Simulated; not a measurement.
Runs of the program on HgS. It takes space group F-43m (No. 216, cubic). Conventional cell: a = 5.852 Å, b = 5.852 Å, c = 5.852 Å, α = 90.00°, β = 90.00°, γ = 90.00°. Hg (site symmetry -43m) has 4 S at 2.53 Å as nearest neighbours. S (site symmetry -43m) has 4 Hg at 2.53 Å as nearest neighbours. Measurements of this composition are mostly on another form, of space group No. 152.

```tsv
task	level	potentials or basis	spin	cell	k mesh	cutoff (eV)	smearing	driver	mesh quality	gap on the mesh (eV)	pressure (GPa)
ladder of functionals	r2SCAN	NC	SOC, no magnetisation	as given	8 × 8 × 8	1260	methfessel-paxton 0.1 eV	chain	not flagged	0.12	(a)
single point	r2SCAN+rVV10	JTH PAW	off	volume scaled by 1.25	8 × 8 × 8	870	methfessel-paxton 0.1 eV	-	not flagged	none	-7.6
density of states	PBE0	built-in PAW	off	as given	4 × 4 × 4	420	gaussian 0.05 eV	chain	coarse	(b)	2.4
single point	HSE06+D3(BJ)	built-in PAW earlier set	off	volume scaled by 1.15	4 × 4 × 4	690	gaussian 0.02 eV	chain	coarse	0.21	-6.7
single point	r2SCAN+rVV10	JTH PAW	off	volume scaled by 1.25	8 × 8 × 8	870	methfessel-paxton 0.1 eV	calculator	not flagged	-	-7.6
```

Q: Fill in the values left out.

A: (a) 1.8; (b) 1.12.

Caveats: some runs use coarse meshes; the PAW data sets were made with another functional, which shifts forces and pressure a little (some runs); spin-orbit coupling is left out, which moves the levels of the heavy elements (some runs); the thresholds are loose for stress (some runs); the potentials were made for another functional, which shifts forces and pressure (some runs); pairwise dispersion overbinds metals, which lowers pressure and volume (some runs).

A k mesh can miss the band edges, and rows without SOC leave out spin-orbit coupling on Hg.

A gap of «none» marks a metal or a gap under the smearing width.

The runs don't all hold the same shells in valence.

Time and hardware: 5 timed runs behind this (inputs of 2 atoms) took 8.4 to 28 s of wall time each (median 11 s), on 2 threads of AMD EPYC 7B13 (Zen 3). Among them: HSE06+D3(BJ) single point, 25 s. The hosts were shared, so the times are rough. The program was a development build.
